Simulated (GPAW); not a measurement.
## Sn2Pt in GPAW: convergence with bands over the usual count

The system is Sn2Pt.

```
CELL_PARAMETERS angstrom
0.00000 3.21250 3.21250
3.21250 0.00000 3.21250
3.21250 3.21250 0.00000
ATOMIC_POSITIONS crystal
Pt 0.00000 0.00000 0.00000
Sn 0.75000 0.75000 0.75000
Sn 0.25000 0.25000 0.25000
```

```yaml
Program: GPAW 26.7.0
Task: convergence study
Functional: PBE
Potentials_or_basis: GPAW PAW data sets (gpaw-data 1.2.1)
Cutoff: 600 eV
Basis: pw
k_mesh: 6 × 6 × 6
Occupations: fermi-dirac, width 0.05 eV
Spin: no spin polarisation
```

These are the settings of the first run; the series varies bands over the usual count, with any setting tied to it.

Hardware: 1 thread of Arm Neoverse V1 (shared host).

| bands over the usual count | energy less the tightest run, at zero smearing (meV/atom) | SCF cycles | CPU time (s) | peak memory (GiB) |
| --- | --- | --- | --- | --- |
| 0.72 | 0.00 | 10 | 25 | 0.18 |
| 0.8 | 0.00 | 10 | 27 | 0.19 |
| 0.9 | 0.00 | 10 | 30 | 0.19 |
| 1 | 0.00 | 10 | 33 | 0.19 |
| 1.3 | 0.00 | 17 | 69 | 0.2 |
| 1.7 | 0.00 | 13 | 71 | 0.2 |
| 2.5 | 0.00 | 14 | 110 | 0.22 |

Against the tightest run, the energy stays within 1 meV/atom from 0.72 on. The tightest run that finished is the yardstick and may itself not be fully converged.

The run has no spin-orbit coupling, so splittings on Pt are missing.
